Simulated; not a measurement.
YB$_{2}$ under pressure: fit and missing row

YB$_{2}$, P6/mmm, a = 3.273 Å, c = 3.826 Å. The structure is a COD entry; whether it is the stable form wasn't checked. The program: PBEsol, PAW, 420 eV, Γ-centred 15×15×12 mesh on 3 atoms, Gaussian smearing 0.10 eV; no spin polarisation. Cell and atoms are relaxed at each pressure, and no other structure is tried, so the rows at high pressure may lie past a change of phase.

```
V (Å³/atom) P (GPa)
          ?    60.00
     10.300    29.96
     10.966    15.00
     11.332     7.99
     11.629     3.00
     11.828    -0.02
     12.041    -3.00
```

Problem. Take V0 = 11.828 Å³/atom, count pressures from its P0 = -0.02 GPa, fit the third-order Birch–Murnaghan form to the other rows, and predict the missing volume.

Solution. With the Eulerian strain f = ½[(V0/V)^(2/3) − 1] and y = (P − P0)/[3f(1 + 2f)^(5/2)], the form is the line y = B0 + 1.5 B0 (B0′ − 4) f. Rows (f, y): 0.04830, 164.3; 0.02587, 170.6; 0.01449, 171.6; 0.00569, 172.0; -0.00591, 173.1. Means f = 0.01769, y = 170.32; Σ(Δf)² = 0.001715, ΣΔfΔy = -0.2718; the slope is their ratio. y = 173.1 − 158.5 f GPa, so B0 = 173.1 GPa and B0′ = 4 + 2 × (-158.5)/(3 × 173.1) = 3.39. P = 60.00 GPa is met at f = 0.08472 (y = 159.67), so V = V0 (1 + 2f)^(−3/2) = 9.353 Å³/atom. The run gave 9.321 Å³/atom, so the fit is 0.032 Å³/atom too high, 1.2 % of the span of the series, against an rms of 0.005 Å³/atom on the fitted rows. The row lies outside the fitted range. A fourth-order term fitted to the same rows gives P = 56.80 GPa at this row's volume (the line 61.21, the run 60.00), no gain. With a term in f² added B0′ becomes 3.91, so this figure hangs on the form.

Time and hardware: 7 of the runs behind this (inputs of 3 atoms) took 32 to 49 s of wall time each (median 38 s), on one thread (processor not recorded). Of these: PBEsol cell relaxation, 32 s. The program was a development build.
